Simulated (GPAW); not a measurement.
Runs of GPAW 26.7.0 on Al2Cu. The structure is tetragonal, space group P4/mmm (No. 123). Conventional cell: a = 4.105 Å, b = 4.105 Å, c = 2.891 Å, α = 90.00°, β = 90.00°, γ = 90.00°. Cu (site symmetry 4/mmm) has 8 Al at 2.51 Å as nearest neighbours. Around Al (site symmetry mmm) lie 4 Cu at 2.51 Å. The cell comes from a database or a generator and needn't be the stable form of this composition.

| level | gap on the mesh (eV) | pressure (GPa) | relaxed volume (Å³/atom) |
| --- | --- | --- | --- |
| PBEsol+D4 | none | 0.0 | 15.60 |
| PBEsol+D3(BJ)+ATM | none | -0.1 | 15.48 |
| PBEsol | none | -0.1 | 15.96 |
| PBEsol+D3(BJ) | none | 0.0 | (b) |
| PBEsol+D3 | none | 0.0 | (a) |

Alike in all rows: task relaxation of cell and atoms; potentials or basis PAW data sets generated in the run's folder for this functional, pw; no spin polarisation; cell relaxed; k mesh 6 × 6 × 8; cutoff (eV) 600; smearing fermi-dirac 0.05 eV.

**Question.** Fill in the values left out.

**Answer.** (a) 15.54; (b) 15.37.

Caveats: with this Cu data set, volumes or pressures lay over 1.5 % or 2 GPa off other programs in two to four cells of ten; the real-space grid changes only in steps as the cell moves; pairwise dispersion overbinds metals, which lowers pressure and volume (some runs).

A gap of «none» marks a metal or a gap under the smearing width.

Timing: 5 timed runs behind this (inputs of 3 atoms) took 3.1 to 3.9 min of wall time each (median 3.5 min), on one thread of Arm Neoverse V1. For example: PBEsol cell relaxation, 3.1 min; PBEsol+D3 cell relaxation, 3.4 min; PBEsol+D4 cell relaxation, 3.6 min; PBEsol+D3(BJ) cell relaxation, 3.9 min. Each time covers all that its run computed. The hosts were shared, so the times are rough.
